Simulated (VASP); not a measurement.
The system is PtS.

```
Pt S
1.0
     3.47405    0.00000    0.00000
     0.00000    3.47405    0.00000
     0.00000    0.00000    6.06830
Pt S
2 2
Direct
  0.50000 0.00000 0.50000
  0.00000 0.50000 0.00000
  0.00000 0.00000 0.75000
  0.00000 0.00000 0.25000
```

The cell comes from a database or a generator and needn't be the stable form of this composition.

Base run:

```yaml
Program: VASP 6.6.1
Functional: PBEsol
Potentials_or_basis: VASP PAW PBE potentials, release 64 (Pt, S)
Cutoff: 700 eV
k_mesh: 10 × 10 × 6
Occupations: gaussian, width 0.02 eV
Spin: no spin polarisation
```

Its results: band gap on the k mesh 0.46 eV, direct; pressure 0.0 GPa.

Problem. After a change of settings the same cell gave: band gap on the k mesh 0.79 eV, direct; pressure 3.2 GPa. Which change was it?
A. potentials or basis from VASP PAW PBE potentials, release 64 (Pt, S) to VASP PAW PBE potentials, release 64 (Pt, S_h); cutoff from 700 eV to 900 eV
B. cutoff from 700 eV to 520 eV; occupations from gaussian, width 0.02 eV to gaussian, width 0.5 eV
C. functional from PBEsol to r2SCAN; cutoff from 700 eV to 520 eV
D. cutoff from 700 eV to 520 eV; k mesh from 10 × 10 × 6 to 16 × 16 × 10

Solution. C.

r2SCAN gives the wider gap, since meta-GGAs in the generalised Kohn-Sham scheme recover part of the derivative discontinuity.

Caveats: the PAW data sets were made with another functional, which shifts forces and pressure a little; spin-orbit coupling is left out, which moves the levels of the heavy elements.

Wall-clock times with 4 atoms in the input: PBEsol single point (4 runs), 2 to 5.8 min each; r2SCAN single point, 8.6 min. They ran on one MPI rank of Intel Xeon Platinum 8259CL (Skylake/Cascade Lake). Launch command: `mpirun -np 1 vasp_std > vasp.out`. This isn't a like-for-like benchmark. The hosts were shared with other jobs, which can slow a run.
